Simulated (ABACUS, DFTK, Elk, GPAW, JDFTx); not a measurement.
Fitting the PBEsol energy curve of HgTe

```
CELL_PARAMETERS angstrom
0.00000 3.21450 3.21450
3.21450 0.00000 3.21450
3.21450 3.21450 0.00000
ATOMIC_POSITIONS crystal
Hg 0.00000 0.00000 0.00000
Te 0.75000 0.75000 0.75000
```

The cell was scaled at fixed shape and fractions and run with JDFTx, PseudoDojo-SR-PBEsol-0.4.1-standard with smoothed tails, cutoff 1088 eV; PBEsol, k mesh 7 × 7 × 7 on the cell of 2 atoms, fermi-dirac occupations of 0.05 eV, no spin polarisation, no spin-orbit coupling. Energies are those that the program minimises, any entropy of the smearing included. For a metal such a mesh isn't converged to the digits shown.

```csv
V (Å³/atom),energy over the lowest row (meV/atom)
31.2225,51.90
31.8868,?
32.5512,17.18
33.2155,7.34
33.8798,1.78
34.5441,0.00
35.2084,1.59
```

Task: Fit the third-order Birch-Murnaghan form, give V0, B0 and B′, and predict the energy left open.

Result: With y = (V0/V)^(2/3), E = E0 + (9 V0 B0/16) [(y - 1)³ B′ + (y - 1)² (6 - 4y)]. Least squares through the rows shown give V0 = 34.5494 Å³/atom, E0 = 0.00 meV, B0 = 42.11 GPa (1 eV/Å³ = 160.218 GPa) and B′ = 5.20, with a largest miss of 0.00 meV. At V = 31.8868 the form with these constants gives 31.83 meV; the run gave 31.83 meV an atom. Other set-ups at this level, from all their volumes (Å³/atom, GPa): ABACUS, PseudoDojo NC SR 0.4.1 PBEsol standard, plane waves: V0 34.550, B0 42.15; DFTK, PseudoDojo SR PBEsol 0.4.1 standard (PBEsol): V0 34.549, B0 42.16; Elk, all-electron APW+lo, large basis: V0 34.535, B0 42.03; GPAW, PAW data sets generated for this functional: V0 34.498, B0 42.15. Measured volume: 33.73 Å³/atom at 300 K (a printed reference work), so the fit lies +2.4 % from it. Measured modulus: 43 GPa (a printed reference work), so the fit lies -2.1 % from it. The runs are for a static lattice.

Wall times with 2 atoms in the input, where recorded: PBEsol equation of state in GPAW, 2.3 min on one thread. The times give a sense of scale. The hosts were shared with other jobs.
